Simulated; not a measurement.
**MnSe: magnetic order and moments**

One table from this session's results is given with a row withheld; the runs are named, their logs left out.

Computed with an electronic-structure code (DFT PBE, scalar-relativistic, plane waves, PAW, unless a step's input says otherwise).

1 further run of the same task is left out (set aside as unsound or not needed).

## Starting point

Symmetry: F-43m, No. 216, cubic system. The conventional cell has a = 5.820 Å, b = 5.820 Å, c = 5.820 Å, α = 90.00°, β = 90.00°, γ = 90.00°. Mn (site symmetry -43m) has 4 Se at 2.52 Å as nearest neighbours. Se (site symmetry -43m) has 4 Mn at 2.52 Å as nearest neighbours.

As a file:

```
Mn Se
1.0
     0.00000    2.91000    2.91000
     2.91000    0.00000    2.91000
     2.91000    2.91000    0.00000
Mn Se
1 1
Direct
  0.00000 0.00000 0.00000
  0.75000 0.75000 0.75000
```

The structure comes from the Crystallography Open Database; it is used as listed.

## The base input

Input file input.yaml:

```yaml
crystal:
  lattice:
    - [0.0, 2.91, 2.91]
    - [2.91, 0.0, 2.91]
    - [2.91, 2.91, 0.0]
  atoms:
    - { symbol: Mn, position: [0.0, 0.0, 0.0], spin: 4.61 }
    - { symbol: Se, position: [0.75, 0.75, 0.75] }
basis:
  ecutwfc: 420
kpoints:
  mp_grid: { grid: [12, 12, 12] }
hamiltonian:
  xc: pbe
scf:
  occupations: { method: gaussian, width: 0.1 }
output:
  forces: true
  stress: true
  eigenvalues: true
  populations: true
  write_density: true
  write_potential: true
  elf: true
  volumetric_format: npy
magnetization:
  spin_polarized: true
```

It was run beforehand and gave: -4684.2771 eV/atom at zero smearing, pressure 2.79 GPa, largest force 0.000 eV/Å, no gap on the mesh, site moments Mn +4.21, Se +0.09 μB, in 12 SCF cycles and 18 s.

Set-up of the first run:

Input file input.yaml:

```yaml
crystal:
  lattice:
    - [0.0, 2.91, 2.91]
    - [2.91, 0.0, 2.91]
    - [2.91, 2.91, 0.0]
  atoms:
    - { symbol: Mn, position: [0.0, 0.0, 0.0] }
    - { symbol: Se, position: [0.75, 0.75, 0.75] }
basis:
  ecutwfc: 420
kpoints:
  mp_grid: { grid: [12, 12, 12] }
hamiltonian:
  xc: pbe
scf:
  occupations: { method: gaussian, width: 0.1 }
  lower_state_search: "off"
output:
  forces: true
  stress: true
  eigenvalues: true
```

Run with:

```
$ dft run input.yaml --threads 1 --pin off --max-ram 2560MiB --backend cpu --events-out ev --progress --plain --runs-dir out
```

Steps of the session up to this table: Start: no spin polarisation; Start: ferromagnetic; Start: large parallel starting moments; Start: antiferromagnetic, doubled cell, propagation vector (0, 0, 1/2); Start: antiferromagnetic, doubled cell, propagation vector (0, 1/2, 1/2); Magnetic start: small parallel starting moments.

One table of the session follows, with a row left open; its other results are not shown here.

It belongs to the step «Which state is lowest». 

```
                                                            start  energy above the lowest (meV/atom)  pressure (GPa)
antiferromagnetic, doubled cell, propagation vector (0, 1/2, 1/2)                                0.00            -0.3
  antiferromagnetic, doubled cell, propagation vector (0, 0, 1/2)                                   ?               ?
                                                    ferromagnetic                                 130             2.8
                                  large parallel starting moments                                 130             2.8
                                  small parallel starting moments                                 130             2.8
                                                          no spin                                 981           -15.2
```

**Question.** Estimate the row for antiferromagnetic, doubled cell, propagation vector (0, 0, 1/2).

The run gave: energy above the lowest (meV/atom): 28.3; pressure (GPa): 0.4. In the column «energy above the lowest (meV/atom)» it lies between antiferromagnetic, doubled cell, propagation vector (0, 1/2, 1/2) (0.00) and ferromagnetic (130).

Limits of these values: Only these starts were tried, so a lower state is not ruled out. Without a U such compounds often come out metallic though many are antiferromagnetic insulators.

Time and hardware: 7 of the runs behind this (PBE single point; inputs of 2 to 4 atoms) took 4.5 to 50 s of wall time each (median 18 s), on one thread of Arm Neoverse V2. The hosts were shared, and the program was a development build.
